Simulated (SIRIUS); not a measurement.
# NbC (Niobocarbide) (Fm-3m) in SIRIUS: notebook, part 2 of 2

SIRIUS 7.12.0.

### Step 3. Band structure, PBE

File sirius.json:

```json
{
  "control": {
    "processing_unit": "cpu",
    "std_evp_solver_name": "lapack",
    "gen_evp_solver_name": "lapack",
    "verbosity": 2,
    "print_forces": true,
    "ortho_rf": true,
    "use_second_variation": true,
    "rmt_max": 3.0,
    "num_bands_to_print": 18,
    "save_wf": true
  },
  "parameters": {
    "electronic_structure_method": "full_potential_lapwlo",
    "xc_functionals": ["XC_GGA_X_PBE", "XC_GGA_C_PBE"],
    "core_relativity": "dirac",
    "valence_relativity": "zora",
    "num_fv_states": 18,
    "smearing": "fermi_dirac",
    "smearing_width": 0.0018374661,
    "pw_cutoff": 22,
    "gk_cutoff": 4.25,
    "lmax_apw": 12,
    "lmax_rho": 8,
    "lmax_pot": 8,
    "num_mag_dims": 0,
    "auto_rmt": 0,
    "ngridk": [10, 10, 10],
    "shiftk": [0, 0, 0],
    "num_dft_iter": 80,
    "energy_tol": 1e-07,
    "density_tol": 1e-05,
    "use_symmetry": true
  },
  "settings": {"tol_ne": 1e-10},
  "iterative_solver": {"type": "exact"},
  "mixer": {"type": "anderson", "beta": 0.5, "max_history": 8},
  "unit_cell": {
    "lattice_vectors": [[0.0, 4.2226875118, 4.2226875118], [4.2226875118, 0.0, 4.2226875118], [4.2226875118, 4.2226875118, 0.0]],
    "atom_types": ["C", "Nb"],
    "atom_files": {"C": "C.json", "Nb": "Nb.json"},
    "atoms": {"C": [[0.5, 0.5, 0.5]], "Nb": [[0.0, 0.0, 0.0]]}
  }
}
```

File C.json:

```json
{
  "name": "carbon",
  "symbol": "C",
  "number": 6,
  "mass": 12.0107,
  "rmin": 1e-06,
  "rmt": 1.6,
  "nrmt": 800,
  "rinf": 14.98,
  "core": "1s",
  "valence": [
    {"basis": [{"enu": 0.27, "dme": 0, "n": 0, "auto": 0}, {"enu": 0.27, "dme": 1, "n": 0, "auto": 0}]},
    {"l": 0, "n": 1, "basis": [{"enu": 0.269, "dme": 0, "n": 0, "auto": 0}]},
    {"l": 1, "n": 2, "basis": [{"enu": 0.37, "dme": 0, "n": 0, "auto": 0}]},
    {"l": 2, "n": 3, "basis": [{"enu": 0.37, "dme": 0, "n": 0, "auto": 0}]},
    {"l": 3, "n": 4, "basis": [{"enu": 0.37, "dme": 0, "n": 0, "auto": 0}]}
  ],
  "lo": [
    {"l": 0, "basis": [{"enu": 0.269, "dme": 0, "n": 0, "auto": 0}, {"enu": 0.269, "dme": 1, "n": 0, "auto": 0}]},
    {"l": 0, "basis": [{"enu": 0.269, "dme": 1, "n": 0, "auto": 0}, {"enu": 0.269, "dme": 2, "n": 0, "auto": 0}]},
    {
      "l": 0,
      "basis": [{"enu": 0.269, "dme": 0, "n": 0, "auto": 0}, {"enu": 4.9565, "dme": 0, "n": 0, "auto": 0}]
    },
    {"l": 1, "basis": [{"enu": 0.37, "dme": 0, "n": 0, "auto": 0}, {"enu": 0.37, "dme": 1, "n": 0, "auto": 0}]},
    {"l": 1, "basis": [{"enu": 0.37, "dme": 1, "n": 0, "auto": 0}, {"enu": 0.37, "dme": 2, "n": 0, "auto": 0}]},
    {"l": 1, "basis": [{"enu": 0.37, "dme": 0, "n": 0, "auto": 0}, {"enu": 5.7606, "dme": 0, "n": 0, "auto": 0}]},
    {"l": 2, "basis": [{"enu": 0.37, "dme": 0, "n": 0, "auto": 0}, {"enu": 0.37, "dme": 1, "n": 0, "auto": 0}]},
    {"l": 2, "basis": [{"enu": 0.37, "dme": 1, "n": 0, "auto": 0}, {"enu": 0.37, "dme": 2, "n": 0, "auto": 0}]},
    {"l": 2, "basis": [{"enu": 0.37, "dme": 0, "n": 0, "auto": 0}, {"enu": 6.4638, "dme": 0, "n": 0, "auto": 0}]},
    {"l": 3, "basis": [{"enu": 0.37, "dme": 0, "n": 0, "auto": 0}, {"enu": 0.37, "dme": 1, "n": 0, "auto": 0}]}
  ],
  "free_atom": [... radial grid and density of the free atom, the start of the SCF ...]
}
```

File Nb.json:

```json
{
  "name": "niobium",
  "symbol": "Nb",
  "number": 41,
  "mass": 92.90638,
  "rmin": 1e-06,
  "rmt": 2.54,
  "nrmt": 800,
  "rinf": 17.91,
  "core": "1s2s2p3s3p3d",
  "valence": [
    {"basis": [{"enu": 0.27, "dme": 0, "n": 0, "auto": 0}, {"enu": 0.27, "dme": 1, "n": 0, "auto": 0}]},
    {"l": 0, "n": 1, "basis": [{"enu": 0.37, "dme": 0, "n": 0, "auto": 0}]},
    {"l": 1, "n": 2, "basis": [{"enu": 0.37, "dme": 0, "n": 0, "auto": 0}]},
    {"l": 2, "n": 3, "basis": [{"enu": 0.37, "dme": 0, "n": 0, "auto": 0}]},
    {"l": 3, "n": 4, "basis": [{"enu": 0.37, "dme": 0, "n": 0, "auto": 0}]}
  ],
  "lo": [
    {"l": 0, "basis": [{"enu": 0.37, "dme": 0, "n": 0, "auto": 0}, {"enu": 0.37, "dme": 1, "n": 0, "auto": 0}]},
    {
      "l": 0,
      "basis": [{"enu": -1.6546, "dme": 0, "n": 4, "auto": 1}, {"enu": -1.6546, "dme": 1, "n": 4, "auto": 1}]
    },
    {
      "l": 0,
      "basis": [{"enu": -1.6546, "dme": 1, "n": 4, "auto": 1}, {"enu": 0.37, "dme": 0, "n": 0, "auto": 0}]
    },
    {"l": 0, "basis": [{"enu": 0.37, "dme": 0, "n": 0, "auto": 0}, {"enu": 2.85, "dme": 0, "n": 0, "auto": 0}]},
    {"l": 1, "basis": [{"enu": 0.37, "dme": 0, "n": 0, "auto": 0}, {"enu": 0.37, "dme": 1, "n": 0, "auto": 0}]},
    {
      "l": 1,
      "basis": [{"enu": -0.7822, "dme": 0, "n": 4, "auto": 1}, {"enu": -0.7822, "dme": 1, "n": 4, "auto": 1}]
    },
    {
      "l": 1,
      "basis": [{"enu": -0.7822, "dme": 1, "n": 4, "auto": 1}, {"enu": 0.37, "dme": 0, "n": 0, "auto": 0}]
    },
    {"l": 1, "basis": [{"enu": 0.37, "dme": 0, "n": 0, "auto": 0}, {"enu": 3.222, "dme": 0, "n": 0, "auto": 0}]},
    {"l": 2, "basis": [{"enu": 0.37, "dme": 0, "n": 0, "auto": 0}, {"enu": 0.37, "dme": 1, "n": 0, "auto": 0}]},
    {"l": 2, "basis": [{"enu": 0.37, "dme": 1, "n": 0, "auto": 0}, {"enu": 0.37, "dme": 2, "n": 0, "auto": 0}]},
    {"l": 2, "basis": [{"enu": 0.37, "dme": 0, "n": 0, "auto": 0}, {"enu": 2.788, "dme": 0, "n": 0, "auto": 0}]},
    {"l": 3, "basis": [{"enu": 0.37, "dme": 0, "n": 0, "auto": 0}, {"enu": 0.37, "dme": 1, "n": 0, "auto": 0}]},
    {"l": 3, "basis": [{"enu": 0.37, "dme": 0, "n": 0, "auto": 0}, {"enu": 3.067, "dme": 0, "n": 0, "auto": 0}]}
  ],
  "free_atom": [... radial grid and density of the free atom, the start of the SCF ...]
}
```

File sirius_start.json:

```json
{
  "control": {
    "processing_unit": "cpu",
    "std_evp_solver_name": "lapack",
    "gen_evp_solver_name": "lapack",
    "verbosity": 1,
    "print_forces": false,
    "ortho_rf": true,
    "use_second_variation": true,
    "rmt_max": 3.0,
    "num_bands_to_print": 18,
    "save_wf": false
  },
  "parameters": {
    "electronic_structure_method": "full_potential_lapwlo",
    "xc_functionals": ["XC_LDA_X", "XC_LDA_C_PW"],
    "core_relativity": "dirac",
    "valence_relativity": "zora",
    "num_fv_states": 18,
    "smearing": "fermi_dirac",
    "smearing_width": 0.0055123983,
    "pw_cutoff": 22,
    "gk_cutoff": 3.4,
    "lmax_apw": 12,
    "lmax_rho": 8,
    "lmax_pot": 8,
    "num_mag_dims": 0,
    "auto_rmt": 0,
    "ngridk": [4, 4, 4],
    "shiftk": [0, 0, 0],
    "num_dft_iter": 30,
    "energy_tol": 0.01,
    "density_tol": 0.05,
    "use_symmetry": true
  },
  "settings": {"tol_ne": 1e-10},
  "iterative_solver": {"type": "exact"},
  "mixer": {"type": "anderson", "beta": 0.5, "max_history": 8},
  "unit_cell": {
    "lattice_vectors": [[0.0, 4.2226875118, 4.2226875118], [4.2226875118, 0.0, 4.2226875118], [4.2226875118, 4.2226875118, 0.0]],
    "atom_types": ["C", "Nb"],
    "atom_files": {"C": "C.json", "Nb": "Nb.json"},
    "atoms": {"C": [[0.5, 0.5, 0.5]], "Nb": [[0.0, 0.0, 0.0]]}
  }
}
```

File sirius_bands.json:

```json
{
  "control": {
    "processing_unit": "cpu",
    "std_evp_solver_name": "lapack",
    "gen_evp_solver_name": "lapack",
    "verbosity": 2,
    "print_forces": true,
    "ortho_rf": true,
    "use_second_variation": true,
    "rmt_max": 3.0,
    "num_bands_to_print": 18,
    "save_wf": true
  },
  "parameters": {
    "electronic_structure_method": "full_potential_lapwlo",
    "xc_functionals": ["XC_GGA_X_PBE", "XC_GGA_C_PBE"],
    "core_relativity": "dirac",
    "valence_relativity": "zora",
    "num_fv_states": 18,
    "smearing": "fermi_dirac",
    "smearing_width": 0.0018374661,
    "pw_cutoff": 22,
    "gk_cutoff": 4.25,
    "lmax_apw": 12,
    "lmax_rho": 8,
    "lmax_pot": 8,
    "num_mag_dims": 0,
    "auto_rmt": 0,
    "ngridk": [10, 10, 10],
    "shiftk": [0, 0, 0],
    "num_dft_iter": 80,
    "energy_tol": 1e-07,
    "density_tol": 1e-05,
    "use_symmetry": true
  },
  "settings": {"tol_ne": 1e-10},
  "iterative_solver": {"type": "exact"},
  "mixer": {"type": "anderson", "beta": 0.5, "max_history": 8},
  "unit_cell": {
    "lattice_vectors": [[0.0, 4.2226875118, 4.2226875118], [4.2226875118, 0.0, 4.2226875118], [4.2226875118, 4.2226875118, 0.0]],
    "atom_types": ["C", "Nb"],
    "atom_files": {"C": "C.json", "Nb": "Nb.json"},
    "atoms": {"C": [[0.5, 0.5, 0.5]], "Nb": [[0.0, 0.0, 0.0]]}
  },
  "kpoints_rel": {
    "G": [0.0, 0.0, 0.0],
    "K": [0.375, 0.375, 0.75],
    "L": [0.5, 0.5, 0.5],
    "U": [0.625, 0.25, 0.625],
    "W": [0.5, 0.25, 0.75],
    "X": [0.5, 0.0, 0.5]
  },
  "kpoints_path": ["G", "X", "W", "K", "G", "L", "U", "W", "L", "K"]
}
```

Potentials or basis: all-electron FP-LAPW (ZORA valence), apw+lo standard.

The run is started by

```bash
$ OMP_NUM_THREADS=1 sirius.scf --input=sirius_start.json --output=start.json
$ OMP_NUM_THREADS=1 sirius.scf --input=sirius.json --output=output.json --task=1
$ OMP_NUM_THREADS=1 sirius.scf --input=sirius_bands.json --output=bands_out.json --task=2
```

Standard output:

```text
[info] SIRIUS version : 7.12.0
[info] number of MPI ranks           : 1
[info] MPI grid                      : 1 1
[info] maximum number of OMP threads : 1
[fft] FFT context for density and potential
[fft] =====================================
[fft]   plane wave cutoff                     : 22
[fft]   grid size                             : 45 45 45   total : 91125
[fft]   grid limits                           : -22 22   -22 22   -22 22
[fft]   number of G-vectors within the cutoff : 26933
[fft]   number of G-shells                    : 739
[fft] FFT context for coarse grid
[fft] =====================================
[fft]   plane wave cutoff                     : 8.5
[fft]   grid size                             : 20 20 20   total : 8000
[fft]   grid limits                           : -9 10   -9 10   -9 10
[fft]   number of G-vectors within the cutoff : 1471
[fft]   number of G-shells                    : 60
[unit cell] lattice vectors
[unit cell]   a1 :       0.0000000000      4.2226875118      4.2226875118
[unit cell]   a2 :       4.2226875118      0.0000000000      4.2226875118
[unit cell]   a3 :       4.2226875118      4.2226875118      0.0000000000
[unit cell] reciprocal lattice vectors
[unit cell]   b1 :      -0.7439794313      0.7439794313      0.7439794313
[unit cell]   b2 :       0.7439794313     -0.7439794313      0.7439794313
[unit cell]   b3 :       0.7439794313      0.7439794313     -0.7439794313
[unit cell] unit cell volume :       150.59024063 [a.u.^3]
[unit cell] 1/sqrt(omega)    :         0.08148949
[unit cell] MT volume        :        85.79925785 (56.98%)
[unit cell] IT volume        :        64.79098278 (43.02%)
[unit cell] number of atom types : 2
[unit cell] type id : 0 symbol :  C mt_radius :   1.600000 num_atoms : 1
[unit cell] type id : 1 symbol : Nb mt_radius :   2.540000 num_atoms : 1
[unit cell] total number of atoms : 2
[unit cell] number of symmetry classes : 2
[unit cell] atom id  type id  class id             position                      vector_field
[unit cell] ------------------------------------------------------------------------------------------
[unit cell]      0        0        0      0.50000   0.50000   0.50000      0.00000   0.00000   0.00000
[unit cell]      1        1        1      0.00000   0.00000   0.00000      0.00000   0.00000   0.00000
[... 379 lines left out ...]
[generate_core_charge_density]   n,l,k : 3 2 3  energy :          -6.60092925
[... 21 lines left out ...]
[find] valence_eval_sum               :      -4.75632106
[find] core_eval_sum                  :   -2276.15885146
[find] kinetic energy                 :    3992.18349024
[find] enuc                           :   -4670.83212697
[find] <rho|V^{XC}>                   :    -162.18452775
[find] <rho|E^{XC}>                   :    -124.51443298
[find] <mag|B^{XC}>                   :       0.00000000
[find] <rho|V^{H}>                    :   -6110.91413498
[find] smearing (-TS)                 :      -0.00010401
[find] SCF correction                 :      -0.00007096
[find] Total energy                   :   -3858.62020816 (Ha),   -7717.24041631 (Ry)
[find] Free energy (E-TS)             :   -3858.62031217 (Ha),   -7717.24062434 (Ry)
[find] band gap (eV)                  :       0.00000000
[find] Efermi                         :       0.47985258
[find] iteration : 6, RMS (target) : 8.1781e-06 (1.0000e-05) , energy difference (target) : 9.0909e-09 (1.0000e-07)
[find] converged after 7 SCF iterations!
Warning in function "check_num_electrons" at src/density/density.cpp:1179
wrong number of electrons
  obtained value : 47
  target value : 47
  difference : 2.47454e-05
  total core leakage : 2.28341e-05
    atom class : 0, core leakage : 2.13527e-05
    atom class : 1, core leakage : 1.4814e-06
[find] Charges and magnetic moments
[find] --------------------------------------------------------------------------------
[find] atom      charge    core leakage
[find] --------------------------------------------------------------------------------
[find]    0    4.739687    2.135267e-05
[find]    1   39.293600    1.481397e-06
[find] total core leakage    : 2.28340630e-05
[find] interstitial charge   : 2.966688
[find] total charge          : 46.999975
[find] Energy
[find] --------------------------------------------------------------------------------
[find] valence_eval_sum               :      -4.75632106
[find] core_eval_sum                  :   -2276.15885146
[find] kinetic energy                 :    3992.18349024
[find] enuc                           :   -4670.83212697
[find] <rho|V^{XC}>                   :    -162.18452775
[find] <rho|E^{XC}>                   :    -124.51443298
[find] <mag|B^{XC}>                   :       0.00000000
[find] <rho|V^{H}>                    :   -6110.91413498
[find] smearing (-TS)                 :      -0.00010401
[find] SCF correction                 :      -0.00007096
[find] Total energy                   :   -3858.62020816 (Ha),   -7717.24041631 (Ry)
[find] Free energy (E-TS)             :   -3858.62031217 (Ha),   -7717.24062434 (Ry)
[find] band gap (eV)                  :       0.00000000
[find] Efermi                         :       0.47985258
[ground_state]
[ground_state] ==== total Forces in Ha/bohr =====
[ground_state] atom:    0, force:       0.0000000      0.0000000      0.0000000
[ground_state] atom:    1, force:       0.0000000      0.0000000      0.0000000
[ground_state] ==== contribution from density =====
[ground_state] atom:    0, force:       0.0000000      0.0000000      0.0000000
[ground_state] atom:    1, force:       0.0000000      0.0000000      0.0000000
[ground_state] ==== contribution from Hartree potential =====
[ground_state] atom:    0, force:       0.0000000      0.0000000      0.0000000
[ground_state] atom:    1, force:       0.0000000      0.0000000      0.0000000
[ground_state] ==== contribution from IBS =====
[ground_state] atom:    0, force:       0.0000000      0.0000000      0.0000000
[ground_state] atom:    1, force:       0.0000000      0.0000000      0.0000000
```

Run time: 59 s. Hardware: 1 thread of Arm Neoverse V2, shared host; peak memory 0.5 GiB.

Results:

- Free energy: -104998.4077 eV
- Band gap along the path: none (metal or under the smearing width)
- All electrons inside the program's atomic spheres: Nb 39.29; C 4.74 (radii C 1.6, Nb 2.54 bohr)

Levels at the corners of the path, in eV from the Fermi level:
| point | band 5 | band 6 | band 7 | band 8 | band 9 | band 10 | band 11 | band 12 |
| --- | --- | --- | --- | --- | --- | --- | --- | --- |
| Γ | -13.37 | -1.24 | -1.24 | -1.24 | -0.16 | -0.16 | -0.16 | 0.42 |
| X | -12.04 | -4.11 | -3.78 | -1.24 | -1.24 | 2.05 | 3.30 | 3.30 |
| W | -11.23 | -4.57 | -4.31 | -4.31 | 1.60 | 1.60 | 3.31 | 5.27 |
| K | -11.32 | -5.09 | -4.15 | -3.43 | -0.24 | 2.56 | 3.49 | 5.64 |
| Γ | -13.37 | -1.24 | -1.24 | -1.24 | -0.16 | -0.16 | -0.16 | 0.42 |
| L | -9.71 | -7.49 | -5.06 | -5.06 | 2.21 | 2.21 | 3.64 | 5.84 |
| U | -11.32 | -5.09 | -4.15 | -3.43 | -0.24 | 2.56 | 3.49 | 5.64 |
| W | -11.23 | -4.57 | -4.31 | -4.31 | 1.60 | 1.60 | 3.31 | 5.27 |
| L | -9.71 | -7.49 | -5.06 | -5.06 | 2.21 | 2.21 | 3.64 | 5.84 |
| K | -11.32 | -5.09 | -4.15 | -3.43 | -0.24 | 2.56 | 3.49 | 5.64 |

### Step 4. Band structure, PBE

Edit sirius.json of step 3 so:

```diff
@@ -17,3 +17,3 @@
     "core_relativity": "dirac",
-    "valence_relativity": "zora",
+    "valence_relativity": "koelling_harmon",
     "num_fv_states": 18,
```

C.json is that of step 3.

Nb.json is that of step 3.

Edit sirius_start.json of step 3 so:

```diff
@@ -17,3 +17,3 @@
     "core_relativity": "dirac",
-    "valence_relativity": "zora",
+    "valence_relativity": "koelling_harmon",
     "num_fv_states": 18,
```

Edit sirius_bands.json of step 3 so:

```diff
@@ -17,3 +17,3 @@
     "core_relativity": "dirac",
-    "valence_relativity": "zora",
+    "valence_relativity": "koelling_harmon",
     "num_fv_states": 18,
```

Potentials or basis: all-electron FP-LAPW (Koelling-Harmon valence), apw+lo standard.

The run is started by

```bash
$ OMP_NUM_THREADS=1 sirius.scf --input=sirius_start.json --output=start.json
$ OMP_NUM_THREADS=1 sirius.scf --input=sirius.json --output=output.json --task=1
$ OMP_NUM_THREADS=1 sirius.scf --input=sirius_bands.json --output=bands_out.json --task=2
```

Run time: 59 s. Hardware: 1 thread of Arm Neoverse V2, shared host; peak memory 0.5 GiB.

The run converged. Its results:

| Item | Value |
| --- | --- |
| Free energy | -104998.4077 eV |
| Band gap along the path | none (metal or under the smearing width) |
| All electrons inside the program's atomic spheres | Nb 39.29; C 4.74 (radii C 1.6, Nb 2.54 bohr) |

Levels at the corners of the path, in eV from the Fermi level:
| point | band 5 | band 6 | band 7 | band 8 | band 9 | band 10 | band 11 | band 12 |
| --- | --- | --- | --- | --- | --- | --- | --- | --- |
| Γ | -13.37 | -1.24 | -1.24 | -1.24 | -0.16 | -0.16 | -0.16 | 0.42 |
| X | -12.04 | -4.11 | -3.78 | -1.24 | -1.24 | 2.05 | 3.30 | 3.30 |
| W | -11.23 | -4.57 | -4.31 | -4.31 | 1.60 | 1.60 | 3.31 | 5.27 |
| K | -11.32 | -5.09 | -4.15 | -3.43 | -0.24 | 2.56 | 3.49 | 5.64 |
| Γ | -13.37 | -1.24 | -1.24 | -1.24 | -0.16 | -0.16 | -0.16 | 0.42 |
| L | -9.71 | -7.49 | -5.06 | -5.06 | 2.21 | 2.21 | 3.64 | 5.84 |
| U | -11.32 | -5.09 | -4.15 | -3.43 | -0.24 | 2.56 | 3.49 | 5.64 |
| W | -11.23 | -4.57 | -4.31 | -4.31 | 1.60 | 1.60 | 3.31 | 5.27 |
| L | -9.71 | -7.49 | -5.06 | -5.06 | 2.21 | 2.21 | 3.64 | 5.84 |
| K | -11.32 | -5.09 | -4.15 | -3.43 | -0.24 | 2.56 | 3.49 | 5.64 |
